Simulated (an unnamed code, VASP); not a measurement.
# Cross-check of CuSn24O48 (start site: Cu_i (void)) between VASP and the unnamed code

Wanted: the spread between two codes on one cell, functional and k mesh. Of the first pair: The structure shown is the start of the unnamed-code relaxation below; VASP solves that cell, so the two are compared at the walk's first step.

Method: plane waves, with VASP 6.6.1 beside it; r2SCAN, in the unnamed code.

## Step 1: The starting structure

The cell holds 73 atoms: 24 Sn, 48 O and 1 Cu. Its edges and angles: a = 9.516 Å, b = 9.516 Å, c = 9.602 Å, α = 90.0°, β = 90.0°, γ = 90.0°. It derives from SnO2 (SnO2 (P4_2/mnm)). Nearest the centre at fractional (0.000, 0.250, 0.750): Cu73 at 0.05 Å, O33 at 1.87 Å, O60 at 1.88 Å, O58 at 1.89 Å, O35 at 1.89 Å, Sn5 at 2.47 Å, Sn6 at 2.52 Å, Sn12 at 2.53 Å. The cell carries charge +2.

Structure file:

```cif
data_structure
_symmetry_space_group_name_H-M 'P 1'
_symmetry_Int_Tables_number 1
_cell_length_a 9.5155
_cell_length_b 9.5155
_cell_length_c 9.6020
_cell_angle_alpha 90.000
_cell_angle_beta 90.000
_cell_angle_gamma 90.000
_cell_volume 869.42
loop_
_atom_site_label
_atom_site_type_symbol
_atom_site_fract_x
_atom_site_fract_y
_atom_site_fract_z
_atom_site_occupancy
Sn1 Sn 0.24619 0.25325 0.16510 1
Sn2 Sn 0.00092 0.00082 0.99494 1
Sn3 Sn 0.24516 0.24795 0.49979 1
Sn4 Sn 0.99762 0.00082 0.32876 1
Sn5 Sn 0.24741 0.25204 0.82928 1
Sn6 Sn 0.99591 0.99973 0.66340 1
Sn7 Sn 0.24636 0.75361 0.16781 1
Sn8 Sn 0.00486 0.49957 0.99806 1
Sn9 Sn 0.24506 0.74821 0.49980 1
Sn10 Sn 0.99883 0.50509 0.33275 1
Sn11 Sn 0.25133 0.75446 0.83092 1
Sn12 Sn 0.00240 0.50320 0.67005 1
Sn13 Sn 0.74648 0.24704 0.16415 1
Sn14 Sn 0.50485 0.99838 0.99879 1
Sn15 Sn 0.74890 0.25013 0.49491 1
Sn16 Sn 0.49640 0.99886 0.32972 1
Sn17 Sn 0.74624 0.24639 0.83398 1
Sn18 Sn 0.49503 0.99834 0.66702 1
Sn19 Sn 0.74646 0.75361 0.16808 1
Sn20 Sn 0.49744 0.49757 0.99614 1
Sn21 Sn 0.74588 0.75320 0.49934 1
Sn22 Sn 0.50057 0.50519 0.33389 1
Sn23 Sn 0.74925 0.74643 0.83708 1
Sn24 Sn 0.50302 0.49733 0.66333 1
O25 O 0.09629 0.40811 0.16583 1
O26 O 0.40381 0.09795 0.17173 1
O27 O 0.15202 0.14783 0.00049 1
O28 O 0.34495 0.35143 0.99805 1
O29 O 0.09836 0.40641 0.50371 1
O30 O 0.39969 0.09590 0.50391 1
O31 O 0.15632 0.15116 0.33692 1
O32 O 0.34402 0.34686 0.32907 1
O33 O 0.09188 0.40194 0.83328 1
O34 O 0.40764 0.09834 0.83533 1
O35 O 0.14906 0.14947 0.66672 1
O36 O 0.34777 0.34273 0.66376 1
O37 O 0.09697 0.90706 0.16340 1
O38 O 0.40782 0.59522 0.16576 1
O39 O 0.15738 0.65335 0.99719 1
O40 O 0.34712 0.84907 0.99520 1
O41 O 0.09732 0.90689 0.50346 1
O42 O 0.39903 0.59784 0.50334 1
O43 O 0.15439 0.65340 0.32834 1
O44 O 0.34191 0.84810 0.33280 1
O45 O 0.09536 0.90565 0.82917 1
O46 O 0.40043 0.59542 0.83760 1
O47 O 0.14848 0.65091 0.66489 1
O48 O 0.34806 0.84456 0.66218 1
O49 O 0.59783 0.40742 0.16401 1
O50 O 0.90335 0.09726 0.17185 1
O51 O 0.64813 0.15163 0.99848 1
O52 O 0.84460 0.34847 0.99561 1
O53 O 0.59997 0.39897 0.49831 1
O54 O 0.90706 0.09677 0.50326 1
O55 O 0.65805 0.15251 0.33209 1
O56 O 0.84519 0.35187 0.33243 1
O57 O 0.59629 0.39964 0.83730 1
O58 O 0.90118 0.09732 0.82845 1
O59 O 0.65648 0.14916 0.66579 1
O60 O 0.84968 0.34934 0.67054 1
O61 O 0.59600 0.90287 0.17177 1
O62 O 0.90714 0.59611 0.16363 1
O63 O 0.65301 0.65517 0.99527 1
O64 O 0.85180 0.84918 0.00048 1
O65 O 0.59524 0.90125 0.49541 1
O66 O 0.90225 0.60197 0.49839 1
O67 O 0.64929 0.65607 0.33542 1
O68 O 0.84396 0.85095 0.33168 1
O69 O 0.59875 0.89801 0.83317 1
O70 O 0.89807 0.59573 0.83470 1
O71 O 0.65757 0.65058 0.66750 1
O72 O 0.84929 0.84331 0.66958 1
Cu73 Cu 0.99864 0.24937 0.75499 1
```

## Step 2: unnamed code: relaxation, r2SCAN

The unnamed code runs on its PAW soft_1 files.

The two programs are compared at the cell with which this relaxation starts, whose forces are those of its first step.

Contents of input.yaml:

```yaml
crystal:
  lattice:
    - [4.75775154, 0.0, 0.0]
    - [0.0, 4.75775154, 0.0]
    - [0.0, 0.0, 3.20068146]
  atoms:
    - { symbol: Sn, position: [0.5, 0.5, 0.5] }
    - { symbol: Sn, position: [0.0, 0.0, 0.0] }
    - { symbol: O, position: [0.19405723, 0.80594277, 0.5] }
    - { symbol: O, position: [0.80594277, 0.19405723, 0.5] }
    - { symbol: O, position: [0.30594277, 0.30594277, 0.0] }
    - { symbol: O, position: [0.69405723, 0.69405723, 0.0] }
  supercell: [2, 2, 3]
  defects: [{ interstitial: { symbol: Cu, position: [0.0, 0.25, 0.75] } }]
total_charge: 2
basis:
  ecutwfc: 500
  xc_grid: 2
hamiltonian:
  xc: r2scan
  pseudopotentials: { kind: paw, paw: { folder: soft_1 } }
kpoints:
  mp_grid: { grid: [1, 1, 1], shift: [0.25, 0.25, 0.25] }
magnetization:
  spin_polarized: true
  initial_magnetization: 1
  spin_locking: { lock_magnetization: hard }
scf:
  occupations: { method: fixed }
  max_iter: 60
output:
  forces: true
  charged_corrections: { epsilon: [4.6, 4.6, 4.91], static_epsilon: [13.48, 13.48, 10.42] }
relax:
  f_tol: 0.02
  max_steps: 80
  random_displacement: { amplitude: 0.05, seed: 9221 }
checkpoint:
  write: "../qp2_M1.relax.run"
  compress: false
  write_wavefunctions: true
  write_every: 100000
```

Run with:

```bash
$ dft run input.yaml --threads 4 --pin off --max-ram 15073MiB --backend cpu --events-out ev --progress --plain --runs-dir out
```

Numbers of over 12 decimals in the logs are rounded to 6 here.

The log of the run:

```text
Warning: This run holds its total moment fixed (magnetization.spin_locking.lock_magnetization: hard) and mixes its density by anderson or broyden (scf.mixing.algorithm, typed or taken by auto). Slabs with a fixed moment have converged under broyden above another state at the same moment, at the default mixing steps and at smaller ones, and under scf.lower_state_search: standard, light or off a state that such a mixer [...]
Engine: dft, aarch64-unknown-linux-gnu
Pseudopotentials: kind: paw
Pseudopotential: Sn, paw, valence charge 14, recommended cutoff 500 eV (meta_gga), soft_1/Sn.paw
Pseudopotential: O, paw, valence charge 6, recommended cutoff 500 eV (meta_gga), soft_1/O.paw
Pseudopotential: Cu, paw, valence charge 19, recommended cutoff 500 eV (meta_gga), soft_1/Cu.paw
Functional definition: r2SCAN
  parameter k0 = 0.174
  parameter k1 = 0.065
  parameter a1 = 4.9479
  exchange = r2scan_x(k0 = k0, k1 = k1, a1 = a1)
  correlation = r2scan_c
Crystal: 73 atoms, lattice volume = 869.415 Å³
Basis set: ecut = 500 eV, 22119 PW (Γ), exchange–correlation on 144×144×144 points (8 copies of the dense FFT grid, shifted against one another)
Bands: 394, of which v1, the nominal top of the filled ones, is band 321 counted from 1 (320 counted from 0)
Symmetry: 1 space group operations
k-points: 1
Non-local potential: Sn, projectors of the file, l = 0: 2, l = 1: 2, l = 2: 2, l = 3: 1
Non-local potential: O, projectors of the file, l = 0: 2, l = 1: 2, l = 2: 1
Non-local potential: Cu, projectors of the file, l = 0: 3, l = 1: 2, l = 2: 3, l = 3: 1
PAW form: soft (Blöchl's): semilocal exchange-correlation on the pseudo side does not see the compensation charge
PAW frozen core: Sn, regenerated for the run's functional (the file was generated under x = pbe(κ = 0.804, μ = 0.219515), c = pbe(β = 0.066725))
PAW frozen core: O, regenerated for the run's functional (the file was generated under x = pbe(κ = 0.804, μ = 0.219515), c = pbe(β = 0.066725))
PAW frozen core: Cu, regenerated for the run's functional (the file was generated under x = pbe(κ = 0.804, μ = 0.219515), c = pbe(β = 0.066725))
PAW one-centre angular grid: Sn, 590 points (default); XC on 160 Gauss nodes
PAW one-centre angular grid: O, 302 points (default); XC on 160 Gauss nodes
PAW one-centre angular grid: Cu, 590 points (default); XC on 160 Gauss nodes
Initial density: superposition of atomic densities (chi_scale 0.1, normalization cell, long waves kept (reshape's long-wave potential 0.44 eV rms))
Starting moments: Σ|m| = 1 μB on 73 of 73 sites
Initial wavefunctions: pseudopotential atomic-orbital guess
Functional: x = r2scan, c = r2scan; τ floored in thin density (d = 2e-4 eV/Å³)
SCF iter   1: F=—  HF=-178885.399967 eV  |F-HF|=—  |Δ(HF+E_count)|=         —  Δρ=4.68e-2 (↑4.68e-2 ↓4.65e-2)  dr2=6.39e1  dr2_τ=1.48e0  dr2_m=7.82e-2  M=1.000 μB ∫|m|=1.062 μB  β_m=1.20  ethr=3.10e-3  ⟨swp⟩=4.0  Hψ=2540  notcnv=0  defer=142
preconditioner: auto → Resta (q_TF=auto, 2.593 Å⁻¹)  ε∞=3.3  [insulator: Δε(μ)=0.245 eV  Ē_g=20.964 eV  n_scr=250 (ndim 8)  ℏωp=31.7 eV  f_vac=0.000  ε∞_Penn≈3.3]
spin=Collinear: Resta preconditioning applied to the charge; magnetization (m = ρ↑ − ρ↓) channel mixes plain (no charge-response kernel on spin).
SCF iter   2: F=—  HF=-178877.466402 eV  |F-HF|=—  |Δ(HF+E_count)|=    7.93e0  Δρ=2.83e-2 (↑2.83e-2 ↓2.81e-2)  dr2=2.25e1  dr2_τ=1.37e-1  dr2_m=2.01e-2  M=1.000 μB ∫|m|=1.180 μB  β_m=1.20  ethr=3.10e-3  ⟨swp⟩=2.0  Hψ=1503  notcnv=0  defer=141  κ⁻¹=1.0e0(r=1)
SCF iter   3: F=—  HF=-178877.578578 eV  |F-HF|=—  |Δ(HF+E_count)|=   1.12e-1  Δρ=3.10e-2 (↑1.45e-2 ↓3.10e-2)  dr2=9.50e0  dr2_τ=6.00e-2  dr2_m=1.24e0  M=1.000 μB ∫|m|=1.370 μB  β_m=1.20  ethr=3.10e-3  ⟨swp⟩=3.0  Hψ=920  notcnv=0  defer=142  κ⁻¹=1.2e-1(r=2)
SCF iter   4: F=—  HF=-178876.867704 eV  |F-HF|=—  |Δ(HF+E_count)|=   7.11e-1  Δρ=1.63e-2 (↑1.33e-2 ↓1.63e-2)  dr2=4.47e0  dr2_τ=4.28e-2  dr2_m=7.83e-2  M=1.000 μB ∫|m|=1.227 μB  β_m=1.20  ethr=1.48e-3  ⟨swp⟩=2.0  Hψ=1498  notcnv=0  defer=141  κ⁻¹=2.7e-2(r=3)
SCF iter   5: F=—  HF=-178877.493788 eV  |F-HF|=—  |Δ(HF+E_count)|=   6.26e-1  Δρ=1.65e-2 (↑6.58e-3 ↓1.65e-2)  dr2=2.65e0  dr2_τ=3.07e-2  dr2_m=5.79e-1  M=1.000 μB ∫|m|=1.137 μB  β_m=1.20  ethr=6.97e-4  ⟨swp⟩=2.0  Hψ=1397  notcnv=0  defer=143  κ⁻¹=9.4e-3(r=4)
[...]
--- Relaxed structure (7 steps of the walk, 7 accepted, 0 SCFs on fresh bases) ---
  F+E_penalty+E_count = -178881.77764796 eV   max|allowed force component| = 7.603e-3 eV/Å
  atoms:
    - { symbol: Sn, position: [0.246391, 0.250542, 0.165131] }
    - { symbol: Sn, position: [0.00188015, -0.010298, 0.00185015] }
    - { symbol: O, position: [0.094950, 0.404506, 0.161877] }
    - { symbol: O, position: [0.396645, 0.095296, 0.162693] }
    - { symbol: O, position: [0.146006, 0.160046, -0.012596] }
    - { symbol: O, position: [0.350760, 0.347925, 0.002947] }
    - { symbol: Sn, position: [0.246359, 0.250607, 0.498204] }
    - { symbol: Sn, position: [-0.00184628, 0.0010024, 0.331641] }
    - { symbol: O, position: [0.094911, 0.404543, 0.501412] }
    - { symbol: O, position: [0.396557, 0.095291, 0.500612] }
    - { symbol: O, position: [0.148052, 0.156411, 0.331676] }
    - { symbol: O, position: [0.346615, 0.345405, 0.331655] }
    - { symbol: Sn, position: [0.276524, 0.253876, 0.831714] }
    - { symbol: Sn, position: [0.00179921, -0.010388, 0.661405] }
    - { symbol: O, position: [0.106163, 0.412372, 0.831614] }
    - { symbol: O, position: [0.411095, 0.094920, 0.831636] }
    - { symbol: O, position: [0.145674, 0.160262, 0.676121] }
    - { symbol: O, position: [0.350756, 0.347857, 0.660413] }
    - { symbol: Sn, position: [0.251906, 0.749818, 0.166965] }
    - { symbol: Sn, position: [-0.0029352, 0.510807, 0.00184977] }
    - { symbol: O, position: [0.100925, 0.904683, 0.167543] }
    - { symbol: O, position: [0.402235, 0.595930, 0.167385] }
    - { symbol: O, position: [0.151245, 0.657366, -0.000596199] }
    - { symbol: O, position: [0.347044, 0.845292, -0.00193643] }
    - { symbol: Sn, position: [0.251902, 0.749783, 0.496317] }
    - { symbol: Sn, position: [0.000684964, 0.499481, 0.331624] }
    - { symbol: O, position: [0.100925, 0.904683, 0.495748] }
    - { symbol: O, position: [0.402210, 0.595875, 0.495913] }
    - { symbol: O, position: [0.151548, 0.653202, 0.331642] }
    - { symbol: O, position: [0.348341, 0.847260, 0.331644] }
    - { symbol: Sn, position: [0.250615, 0.749655, 0.831632] }
    - { symbol: Sn, position: [-0.00307039, 0.510843, 0.661406] }
    - { symbol: O, position: [0.097301, 0.902634, 0.831622] }
    - { symbol: O, position: [0.399458, 0.595592, 0.831631] }
    - { symbol: O, position: [0.151172, 0.657388, 0.663893] }
    - { symbol: O, position: [0.347043, 0.845264, 0.665183] }
    - { symbol: Sn, position: [0.752479, 0.249889, 0.165073] }
    - { symbol: Sn, position: [0.499828, -0.00545248, 0.00100877] }
[...]
- { symbol: Sn, position: [0.752448, 0.249930, 0.498150] }
    - { symbol: Sn, position: [0.496847, 0.00426964, 0.331641] }
[...]
- { symbol: Sn, position: [0.722307, 0.246615, 0.831582] }
    - { symbol: Sn, position: [0.499802, -0.00546286, 0.662264] }
[...]
- { symbol: Sn, position: [0.746958, 0.750702, 0.166944] }
    - { symbol: Sn, position: [0.499013, 0.505971, 0.00101898] }
[...]
- { symbol: Sn, position: [0.746902, 0.750668, 0.496299] }
    - { symbol: Sn, position: [0.501991, 0.496218, 0.331634] }
    - { symbol: O, position: [0.596587, 0.904563, 0.495902] }
    - { symbol: O, position: [0.897899, 0.595818, 0.495702] }
    - { symbol: O, position: [0.650495, 0.653229, 0.331614] }
    - { symbol: O, position: [0.847279, 0.847291, 0.331626] }
    - { symbol: Sn, position: [0.748214, 0.750827, 0.831642] }
    - { symbol: Sn, position: [0.499017, 0.505918, 0.662272] }
    - { symbol: O, position: [0.599378, 0.904898, 0.831629] }
    - { symbol: O, position: [0.901525, 0.597844, 0.831666] }
    - { symbol: O, position: [0.651790, 0.655184, 0.665207] }
    - { symbol: O, position: [0.847593, 0.843091, 0.663859] }
    - { symbol: Cu, position: [-0.000585118, 0.250244, 0.831566] }
```

Elapsed: 11 min, on 4 threads of Arm Neoverse V1, shared host; peak memory 5 GiB.

The column dr2 measures how far the density is from self-consistency, as an energy; F and HF (Harris–Foulkes) agree once it is small.

## Step 3: VASP: single point, r2SCAN, start cell, pair 1

The same cell, functional and mesh now go to VASP, with its own data sets.

Lines of VASP's logs that name or quote its potential files are left out.

Contents of INCAR:

```
SYSTEM = CuSn24O48
PREC = Accurate
ENCUT = 580
EDIFF = 1E-06
NELM = 200
ISMEAR = 0
SIGMA = 0.01
LREAL = Auto
ALGO = Normal
METAGGA = R2SCAN
LASPH = .TRUE.
NELECT = 633
NBANDS = 368
ISPIN = 2
MAGMOM = 0 -0 0 -0 -0 -0 0 -0 0 -0 -0 -0 0 0 0 0 -0 0 0 0 0 0 -0 0 -0 0 0.04 0 -0 0 0 0 0.08 0 0.04 0 0 0 0 -0 0 0 0 0 0 0 0 -0 0 -0 0 0.04 0 -0 0 0 0 0.08 0 0.04 0 0 -0 0 0 0 0 0 0 0 -0 0 0.61
LMAXMIX = 4
LORBIT = 11
LWAVE = .FALSE.
LCHARG = .FALSE.
ISIF = 2
ISYM = 0
NUPDOWN = 1
GGA_COMPAT = .FALSE.
LMIXTAU = .TRUE.
NCORE = 2
```

Contents of POSCAR:

```
CuSn24O48
1.0
    9.5155030731      0.0000000000      0.0000000000
    0.0000000000      9.5155030731      0.0000000000
    0.0000000000      0.0000000000      9.6020443945
Sn O Cu
24 48 1
Direct
    0.2461898212      0.2532526112      0.1650954666
    0.0009194469      0.0008222371      0.9949382654
    0.2451649673      0.2479538898      0.4997870040
    0.9976180976      0.0008246542      0.3287643621
    0.2474100404      0.2520446877      0.8292808982
    0.9959144567      0.9997315959      0.6634028899
    0.2463564965      0.7536053475      0.1678122839
    0.0048576517      0.4995655998      0.9980617669
    0.2450629233      0.7482119385      0.4998049168
    0.9988274924      0.5050881664      0.3327504924
    0.2513293287      0.7544611089      0.8309177371
    0.0024019749      0.5031953606      0.6700463709
    0.7464765599      0.2470444265      0.1641477518
    0.5048465607      0.9983791714      0.9987887996
    0.7488965055      0.2501297075      0.4949105425
    0.4963954048      0.9988635388      0.3297157220
    0.7462389477      0.2463891801      0.8339811472
    0.4950257452      0.9983449115      0.6670215984
    0.7464591147      0.7536115479      0.1680782689
    0.4974416974      0.4975650750      0.9961444669
    0.7458835277      0.7531966460      0.4993375164
    0.5005716422      0.5051928377      0.3338926450
    0.7492533968      0.7464326316      0.8370843406
    0.5030179659      0.4973279882      0.6633261354
    0.0962945409      0.4081051701      0.1658281231
    0.4038083925      0.0979476327      0.1717260338
    0.1520166605      0.1478279172      0.0004891667
    0.3449462393      0.3514327066      0.9980484364
    0.0983640059      0.4064111976      0.5037073150
    0.3996928981      0.0959013930      0.5039130003
    0.1563211097      0.1511555394      0.3369190838
    0.3440208021      0.3468571209      0.3290670060
    0.0918770130      0.4019373406      0.8332829626
    0.4076418210      0.0983408857      0.8353339841
    0.1490565437      0.1494668216      0.6667185379
    0.3477662689      0.3427315377      0.6637603138
    0.0969691243      0.9070627095      0.1633996819
    0.4078181648      0.5952157187      0.1657625121
    0.1573781216      0.6533475900      0.9971883071
    0.3471161719      0.8490678777      0.9952016468
    0.0973220221      0.9068894134      0.5034576806
    0.3990258813      0.5978387014      0.5033441631
    0.1543929931      0.6534004511      0.3283384111
    0.3419122431      0.8480980919      0.3327999610
    0.0953560724      0.9056485962      0.8291705050
    0.4004304313      0.5954199117      0.8376033967
    0.1484808516      0.6509107246      0.6648940307
    0.3480577931      0.8445611271      0.6621838786
    0.5978271413      0.4074185012      0.1640081982
    0.9033536045      0.0972626453      0.1718549647
    0.6481271618      0.1516276112      0.9984845936
    0.8445961226      0.3484741663      0.9956122886
    0.5999737435      0.3989662944      0.4983135678
    0.9070571397      0.0967712367      0.5032643884
    0.6580538046      0.1525052316      0.3320944862
    0.8451906261      0.3518663148      0.3324306646
    0.5962893350      0.3996423490      0.8372950249
    0.9011819905      0.0973177133      0.8284457635
    0.6564762737      0.1491586928      0.6657857158
    0.8496763585      0.3493443252      0.6705350169
    0.5960020144      0.9028685014      0.1717724822
    0.9071403723      0.5961078417      0.1636311951
    0.6530135036      0.6551710353      0.9952711112
    0.8517989998      0.8491782240      0.0004784398
    0.5952449341      0.9012475677      0.4954094987
    0.9022456232      0.6019733225      0.4983915720
    0.6492854821      0.6560659959      0.3354234648
    0.8439588468      0.8509541679      0.3316817616
    0.5987480595      0.8980088530      0.8331709031
    0.8980686501      0.5957342409      0.8346988069
    0.6575726950      0.6505784247      0.6675031625
    0.8492908822      0.8433089599      0.6695825114
    0.9986435820      0.2493685286      0.7549917187
```

Contents of KPOINTS:

```
Points of the shifted mesh
1
Reciprocal
 0.2500000000  0.2500000000  0.2500000000 1
```

Potentials, in the order of the species: Sn_d, O and Cu (PBE family, release 64).

Run with:

```bash
$ mpirun -np 8 vasp_std
```

The log of the run:

```text
[banner, memory and clock lines left out]
running    8 mpi-ranks, on    1 nodes
[...]
|                                                                             |
|               ----> ADVICE to this user running VASP <----                  |
|                                                                             |
|     You enforced a specific xc type in the INCAR file but a different       |
|     [... a line on the potential file left out ...]
|     I HOPE YOU KNOW WHAT YOU ARE DOING!                                     |
|                                                                             |

 LDA part: xc-table for (None), standard interpolation
 POSCAR, INCAR and KPOINTS ok, starting setup
[...]
entering main loop
       N       E                     dE             d eps       ncg     rms          rms(c)
DAV:   1     0.147351637884E+05    0.14735E+05   -0.25530E+05  1472   0.300E+03
DAV:   2     0.279854258663E+04   -0.11937E+05   -0.11461E+05  1472   0.959E+02
DAV:   3    -0.705965813232E+03   -0.35045E+04   -0.32998E+04  1520   0.386E+02
DAV:   4    -0.123154908354E+04   -0.52558E+03   -0.51380E+03  1720   0.154E+02
DAV:   5    -0.126266064081E+04   -0.31112E+02   -0.30618E+02  1920   0.392E+01BRMIX: very serious problems
 the old and the new charge density differ
 old charge density:   635.00000 new  633.00000
    0.607E+01
DAV:   6    -0.113599515764E+04    0.12667E+03   -0.63758E+02  2272   0.109E+02    0.347E+01
DAV:   7    -0.105584837010E+04    0.80147E+02   -0.14037E+02  2024   0.137E+02    0.205E+01
DAV:   8    -0.106948241450E+04   -0.13634E+02   -0.57560E+01  2160   0.640E+01    0.153E+01
DAV:   9    -0.102385904437E+04    0.45623E+02   -0.37639E+01  2232   0.385E+01    0.122E+01
[...]
DAV:  30    -0.103500063321E+04   -0.21054E-05   -0.48184E-06  1400   0.126E-02    0.107E-02
DAV:  31    -0.103500063476E+04   -0.15415E-05   -0.34645E-06   992   0.166E-02    0.450E-03
DAV:  32    -0.103500063482E+04   -0.66619E-07   -0.11918E-06   816   0.737E-03
   1 F= -.10350006E+04 E0= -.10350006E+04  d E =-.183193E-24  mag=     1.0000
```

OUTCAR, selected parts (step 3):

```text
  FREE ENERGIE OF THE ION-ELECTRON SYSTEM (eV)
  ---------------------------------------------------
  free  energy   TOTEN  =     -1035.0006348225 eV

  energy  without entropy=    -1035.0006348225  energy(sigma->0) =    -1035.00063482

 magnetization (x)
# of ion       s       p       d       tot
------------------------------------------
    1       -0.000  -0.001  -0.000  -0.001
    2       -0.001  -0.001   0.001  -0.000
    3       -0.001  -0.001   0.001  -0.000
    4       -0.000  -0.000  -0.000  -0.001
    5       -0.001  -0.002  -0.000  -0.003
    6       -0.001  -0.002  -0.001  -0.003
    7       -0.000  -0.001  -0.000  -0.001
    8       -0.000   0.000   0.001   0.001
    9       -0.000  -0.000  -0.000  -0.001
   10       -0.000  -0.001  -0.000  -0.001
   11       -0.000  -0.000  -0.000  -0.001
   12       -0.001  -0.002  -0.001  -0.004
   13       -0.000  -0.001  -0.000  -0.001
[...]
--------------------------------------------------
tot         -0.004   0.512   0.414   0.923
```

The cell holds one magnetic atom, so no antiferromagnetic order fits into it. The cell is charged against a uniform background. The PAW data sets were made with PBE, which is usual practice but a small mismatch for other functionals.

[end of part 1 of 2]

[Lines on the potential files, build, host, timing and source positions are cut from VASP's logs without a mark.]

[Logs are printed without paths, hosts, clocks, repeated set-up lines and the standing remarks that a program may print on its own settings, such as how far it seeks lower states.]

[Hosts, paths, dates, database ids (printed as entryN), source tags and the programs' standing remarks are cut or masked in the printed files.]

[VASP runs that did not converge can be left out without a line of their own.]
